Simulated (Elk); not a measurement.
# Os (P6_3/mmc) in Elk: tuning mixer

Aim: find the choice of mixer that runs Os fastest, at PBE. This setting moves, with any that are tied to it; all else stays.

All numbers are computed with Elk 11.2.3 (patched build); they aren't measurements. Logs are shortened: lines on timing, memory, paths and dates and some standing lists are left out, and cuts for length are marked.

## 1. Starting point

Symmetry: P6_3/mmc, No. 194, hexagonal system. The conventional cell has a = 2.734 Å, b = 2.734 Å, c = 4.320 Å, α = 90.00°, β = 90.00°, γ = 120.00°. Os (site symmetry -6m2) has 12 Os at 2.68 to 2.73 Å as nearest neighbours.

## 2. With mixer Broyden

Input file elk.in:

```
tasks
  0

xctype
  20

rgkmax
  8.0

gmaxvr
  14.0

lmaxapw
  9

lmaxo
  8

nrmtscf
  1.5

nempty
  8

epspot
  1e-06

epsengy
  1e-05

maxscl
  80

stype
  3

swidth
  0.001837466

mixtype
  3

tforce
  .true.

sppath
  './'

avec
  5.16670019734 0.00000000000 0.00000000000
  -2.58335009867 4.47449362466 0.00000000000
  0.00000000000 0.00000000000 8.16304994055

atoms
  1
  'Os.in'
  2
  0.6666666667 0.3333333333 0.7500000000   0.000 0.000 0.000
  0.3333333333 0.6666666667 0.2500000000   0.000 0.000 0.000

ngridk
  11 11 6
```

Input file Os.in:

```
 'Os'                                       : spsymb
 'osmium'                                   : spname
  -76.0000                                  : spzn
   346768.0767                              : spmass
  0.229416E-06    2.4200    40.9981    700    : rminsp, rmt, rmaxsp, nrmt
  22                                        : nstsp
   1   0   1   2.00000  T                   : nsp, lsp, ksp, occsp, spcore
   2   0   1   2.00000  T
   2   1   1   2.00000  T
   2   1   2   4.00000  T
   3   0   1   2.00000  T
   3   1   1   2.00000  T
   3   1   2   4.00000  T
   3   2   2   4.00000  T
   3   2   3   6.00000  T
   4   0   1   2.00000  T
   4   1   1   2.00000  T
   4   1   2   4.00000  T
   4   2   2   4.00000  T
   4   2   3   6.00000  T
   4   3   3   6.00000  F
   4   3   4   8.00000  F
   5   0   1   2.00000  F
   5   1   1   2.00000  F
   5   1   2   4.00000  F
   5   2   2   4.00000  F
   5   2   3   2.00000  F
   6   0   1   2.00000  F
   1                                        : apword
    0.1500   0  F                           : apwe0, apwdm, apwve
   0                                        : nlx
   8                                        : nlorb
   0   2                                    : lorbl, lorbord
    0.1500   0  F                           : lorbe0, lorbdm, lorbve
    0.1500   1  F
   1   2                                    : lorbl, lorbord
    0.1500   0  F                           : lorbe0, lorbdm, lorbve
    0.1500   1  F
   2   2                                    : lorbl, lorbord
    0.1500   0  F                           : lorbe0, lorbdm, lorbve
    0.1500   1  F
   3   2                                    : lorbl, lorbord
    0.1500   0  F                           : lorbe0, lorbdm, lorbve
    0.1500   1  F
   3   2                                    : lorbl, lorbord
    0.1500   0  F                           : lorbe0, lorbdm, lorbve
   -1.8559   0  T
   0   2                                    : lorbl, lorbord
    0.1500   0  F                           : lorbe0, lorbdm, lorbve
   -3.3540   0  T
   1   2                                    : lorbl, lorbord
    0.1500   0  F                           : lorbe0, lorbdm, lorbve
   -1.7397   0  T
   2   2                                    : lorbl, lorbord
    0.1500   0  F                           : lorbe0, lorbdm, lorbve
   -0.2159   0  T
```

Potentials or basis: APW+lo.

Command:

```console
OMP_NUM_THREADS=16 elk
```

Run time: 12 s. Hardware: 16 threads of Arm Neoverse N1, host not shared; peak memory 0.38 GiB.

Results (log left out):

| Quantity | Value |
| --- | --- |
| Free energy | -940532.7561 eV |
| Band gap on the k mesh | none (metal or under the smearing width) |
| Density of states at the Fermi level | 1.51 states/eV per cell |

## 3. With mixer Broyden, history 3

Edit elk.in of step 2 so:

```diff
@@ -42,2 +42,5 @@
 
+mixsdb
+  3
+
 tforce
```

Os.in is that of step 2.

Potentials or basis: APW+lo.

Command:

```console
OMP_NUM_THREADS=16 elk
```

Wall time 12 s (16 threads of Arm Neoverse N1, host not shared); peak memory 0.35 GiB.

Results (log left out):

```yaml
Free_energy: -940532.7561 eV
Band_gap_on_the_k_mesh: none (metal or under the smearing width)
Density_of_states_at_the_Fermi_level: 1.51 states/eV per cell
```

## 4. With mixer Broyden, history 10

Edit elk.in of step 3 so:

```diff
@@ -43,3 +43,3 @@
 mixsdb
-  3
+  10
```

Os.in is that of step 3.

Command:

```console
OMP_NUM_THREADS=16 elk
```

It took 13 s on 16 threads of Arm Neoverse N1, host not shared; peak memory 0.36 GiB.

Results (log left out):

| Quantity | Value |
| --- | --- |
| Free energy | -940532.7561 eV |
| Band gap on the k mesh | none (metal or under the smearing width) |
| Density of states at the Fermi level | 1.51 states/eV per cell |

## 5. With mixer adaptive linear

Edit elk.in of step 4 so:

```diff
@@ -40,6 +40,3 @@
 mixtype
-  3
-
-mixsdb
-  10
+  1
```

Os.in is that of step 4.

Command:

```console
OMP_NUM_THREADS=16 elk
```

Wall time 16 s (16 threads of Arm Neoverse N1, host not shared); peak memory 0.37 GiB.

The run converged. Its results:

| Item | Value |
| --- | --- |
| Free energy | -940532.7562 eV |
| Band gap on the k mesh | none (metal or under the smearing width) |
| Density of states at the Fermi level | 1.51 states/eV per cell |

## 6. With mixer adaptive linear, beta0 0.2

Edit elk.in of step 5 so:

```diff
@@ -42,2 +42,5 @@
 
+beta0
+  0.2
+
 tforce
```

Os.in is that of step 5.

Potentials or basis: APW+lo.

Command:

```console
OMP_NUM_THREADS=16 elk
```

Wall time 15 s (16 threads of Arm Neoverse N1, host not shared); peak memory 0.35 GiB.

Results (log left out):

* Free energy: -940532.7561 eV
* Band gap on the k mesh: none (metal or under the smearing width)
* Density of states at the Fermi level: 1.51 states/eV per cell

## 7. With mixer linear 0.1

Edit elk.in of step 6 so:

```diff
@@ -40,6 +40,6 @@
 mixtype
-  1
+  0
 
 beta0
-  0.2
+  0.1
```

Os.in is that of step 6.

Command:

```console
OMP_NUM_THREADS=16 elk
```

Run time: 55 s. Hardware: 16 threads of Arm Neoverse N1, host not shared; peak memory 0.39 GiB.

The calculation stopped without meeting its thresholds.

## 8. With mixer linear 0.3

Edit elk.in of step 7 so:

```diff
@@ -43,3 +43,3 @@
 beta0
-  0.1
+  0.3
```

Os.in is that of step 7.

Command:

```console
OMP_NUM_THREADS=16 elk
```

Run time: 28 s. Hardware: 16 threads of Arm Neoverse N1, host not shared; peak memory 0.36 GiB.

Results (log left out):

- Free energy: -940532.7564 eV
- Band gap on the k mesh: none (metal or under the smearing width)
- Density of states at the Fermi level: 1.51 states/eV per cell

## 9. With mixer Broyden on the density

Edit elk.in of step 8 so:

```diff
@@ -40,6 +40,6 @@
 mixtype
-  0
+  3
 
-beta0
-  0.3
+mixrho
+  .true.
```

Os.in is that of step 8.

Potentials or basis: APW+lo.

Command:

```console
OMP_NUM_THREADS=16 elk
```

INFO.OUT:

```text
┌─────────────────────────┐
│ Elk code version 11.2.3 │
└─────────────────────────┘

All units are atomic (Hartree, Bohr, etc.)

┌─────────────────────────────────────────────────┐
│ Ground-state run starting from atomic densities │
└─────────────────────────────────────────────────┘

Lattice vectors :
   5.166700197       0.000000000       0.000000000
  -2.583350099       4.474493625       0.000000000
   0.000000000       0.000000000       8.163049941

Reciprocal lattice vectors :
   1.216092490      0.7021113264      -0.000000000
   0.000000000       1.404222653       0.000000000
   0.000000000      -0.000000000      0.7697105068

Unit cell volume      :    188.7163851
Brillouin zone volume :    1.314407402

Muffin-tin inner radius fraction :   0.1000000000E-01

Nuclei treated as point charges

Species : 1 (Os)
 parameters loaded from : Os.in
 name : osmium
 nuclear charge    :   -76.00000000
 electronic charge :    76.00000000
 atomic mass :    346768.0767
 muffin-tin radius :    2.420000000
 number of radial points in muffin-tin :   1049
 inner part over the whole radius :   0.9864905433E-02
 number on inner part of muffin-tin    :    757
 approximate nuclear radius :   0.1019601503E-03
 number of mesh points to nuclear radius :    412
 atomic positions (lattice), magnetic fields (Cartesian) :
  1 :   0.16666667  0.33333333  0.25000000    0.00000000  0.00000000  0.00000000
  2 :  -0.16666667 -0.33333333 -0.25000000    0.00000000  0.00000000  0.00000000

Total number of atoms per unit cell :    2
Total muffin-tin volume :    118.7311578
 ratio of muffin-tin to unit cell volume :   0.6291512936

Spin treatment :
 spin-unpolarised

Number of Bravais lattice symmetries :   24
Number of crystal symmetries         :   24
Crystal has inversion symmetry
Real symmetric eigensolver will be used

k-point grid :     11    11     6
k-point offset :    0.000000000       0.000000000       0.000000000
k-point set is reduced with full crystal symmetry group
Total number of k-points :       64

Muffin-tin radius times maximum |G+k| :    8.000000000
 using average radius
Maximum |G+k| for APW functions       :    3.305785124
Maximum (1/2)|G+k|²                   :    5.464107643
Maximum |G| for potential and density :    14.00000000
Constant for pseudocharge density :    8
 order of it for each species :   15
 order of it for pair densities of each species (exact exchange by exxq0 0: 17) :   13
Radial integration step length :    1

G-vector grid sizes :     24    24    40
Number of G-vectors :     8785

Maximum angular momentum used for
[... 52 lines left out ...]
 xc potential                :     -893.19614393394
 exchange                    :     -673.15217113944
 correlation                 :     -9.3599360818711
 electron entropic           :    -0.48987474343786E-03
 total energy                :     -34564.030235151
[... 9 lines left out ...]
Charges :
 core                        :    92.00000000
 valence                     :    60.00000000
 interstitial                :    3.991030658
 muffin-tins (core leakage)
  species : 1 (Os)
   atom 1                    :    74.00448467     ( -0.4779371068E-06)
   atom 2                    :    74.00448467     ( -0.4779371068E-06)
 total in muffin-tins        :    148.0089693
 total calculated charge     :    151.9993297
 total charge                :    152.0000000
 error                       :   0.6702586924E-03

┌─────────────────┐
│ Loop number : 2 │
└─────────────────┘

Energies :
 Fermi                       :     0.38721704609999
 sum of occupied eigenvalues :     -21193.690795391
 electron kinetic            :      39215.313059880
 core electron kinetic       :      37729.559640458
 Coulomb                     :     -73111.010042943
 Coulomb potential           :     -59515.908574360
 nuclear-nuclear             :     -3663.6949228438
 electron-nuclear            :     -79488.437603063
 Madelung                    :     -43353.055755763
 xc potential                :     -893.09528091153
 exchange                    :     -673.12831708697
 correlation                 :     -9.3636003300593
 electron entropic           :    -0.49019495800196E-03
 total energy                :     -34578.189390674
[... 9 lines left out ...]
Charges :
 core                        :    92.00000000
 valence                     :    60.00000000
 interstitial                :    3.984789899
 muffin-tins (core leakage)
  species : 1 (Os)
   atom 1                    :    74.00760505     ( -0.4787173395E-06)
   atom 2                    :    74.00760505     ( -0.4787173395E-06)
 total in muffin-tins        :    148.0152101
 total calculated charge     :    151.9993294
 total charge                :    152.0000000
 error                       :   0.6706013827E-03

RMS change in Kohn-Sham potential (target) :    9675.157877     (  0.1000000000E-05)
Absolute change in total energy (target)   :    14.15915552     (  0.1000000000E-04)

[... 14 loops left out; their totals and residuals stand in TOTENERGY.OUT and RMSDVS.OUT ...]

┌──────────────────┐
│ Loop number : 17 │
└──────────────────┘

Energies :
 Fermi                       :     0.59516043296771
 sum of occupied eigenvalues :     -21169.066094137
 electron kinetic            :      39237.645355665
 core electron kinetic       :      37738.492223167
 Coulomb                     :     -73119.213860181
 Coulomb potential           :     -59513.787942268
 nuclear-nuclear             :     -3663.6949228438
 electron-nuclear            :     -79489.528554876
 Madelung                    :     -43362.319889047
 xc potential                :     -892.92350753401
 exchange                    :     -673.02402997984
 correlation                 :     -9.3482549024810
 electron entropic           :    -0.48264886640311E-03
 total energy                :     -34563.941272047
[... 9 lines left out ...]
Charges :
 core                        :    92.00000000
 valence                     :    60.00000000
 interstitial                :    3.702973393
 muffin-tins (core leakage)
  species : 1 (Os)
   atom 1                    :    74.14851330     ( -0.5093335815E-06)
   atom 2                    :    74.14851330     ( -0.5093335815E-06)
 total in muffin-tins        :    148.2970266
 total calculated charge     :    151.9993083
 total charge                :    152.0000000
 error                       :   0.6917339402E-03

RMS change in Kohn-Sham potential (target) :   0.1888593115E-06 (  0.1000000000E-05)
Absolute change in total energy (target)   :   0.1016254828E-05 (  0.1000000000E-04)

Convergence targets achieved

┌──────────────────┐
│ Loop number : 18 │
└──────────────────┘

Energies :
 Fermi                       :     0.59516043241685
 sum of occupied eigenvalues :     -21169.066094438
 electron kinetic            :      39237.645355026
 core electron kinetic       :      37738.492223070
 Coulomb                     :     -73119.213859900
 Coulomb potential           :     -59513.787941927
 nuclear-nuclear             :     -3663.6949228438
 electron-nuclear            :     -79489.528554433
 Madelung                    :     -43362.319888937
 xc potential                :     -892.92350753680
 exchange                    :     -673.02402998196
 correlation                 :     -9.3482549068649
 electron entropic           :    -0.48264886403572E-03
 total energy                :     -34563.941272412
[... 9 lines left out ...]
Charges :
 core                        :    92.00000000
 valence                     :    60.00000000
 interstitial                :    3.702973403
 muffin-tins (core leakage)
  species : 1 (Os)
   atom 1                    :    74.14851330     ( -0.5093345763E-06)
   atom 2                    :    74.14851330     ( -0.5093345763E-06)
 total in muffin-tins        :    148.2970266
 total calculated charge     :    151.9993083
 total charge                :    152.0000000
 error                       :   0.6917339415E-03

┌──────────────────────────────┐
│ Self-consistent loop stopped │
└──────────────────────────────┘

Wrote STATE.OUT

Warning : forces can be off the total's slope at a low rgkmax or by a GGA

Forces :
 species :    1 (Os)
  atom :    1
   Hellmann-Feynman          :     0.00000000   -0.00000000   -0.00000000
   IBS                       :    -0.00000000    0.00000000    0.00000000
   total force               :     0.00000000    0.00000000    0.00000000
   total magnitude           :     0.00000000
  atom :    2
   Hellmann-Feynman          :     0.00000000    0.00000000    0.00000000
   IBS                       :    -0.00000000   -0.00000000   -0.00000000
   total force               :    -0.00000000   -0.00000000   -0.00000000
   total magnitude           :     0.00000000
```

Run time: 13 s. Hardware: 16 threads of Arm Neoverse N1, host not shared; peak memory 0.36 GiB.

What came out:

* Free energy: -940532.7561 eV
* Band gap on the k mesh: none (metal or under the smearing width)
* Density of states at the Fermi level: 1.51 states/eV per cell

## 10. Summary

```tsv
mixer	energy less the last converged row (meV/atom)	SCF cycles	wall time (s)	peak memory (GiB)
Broyden	0.00	17	12	0.38
Broyden, history 3	0.00	17	12	0.35
Broyden, history 10	0.00	18	13	0.36
adaptive linear	-0.01	23	16	0.37
adaptive linear, beta0 0.2	0.00	21	15	0.35
linear 0.1	not converged	-	-	-
linear 0.3	-0.14	40	28	0.36
Broyden on the density	0.00	18	13	0.36
```

Fastest here: Broyden (12 s), level within noise with Broyden, history 3, Broyden, history 10, Broyden on the density; slowest of those that converged: linear 0.3 (28 s). These are single runs, one after another on one machine, so differences under about a fifth mean little.

Caveats: with lmaxo under 10 this program's forces and energies of distorted or low-symmetry cells aren't converged.
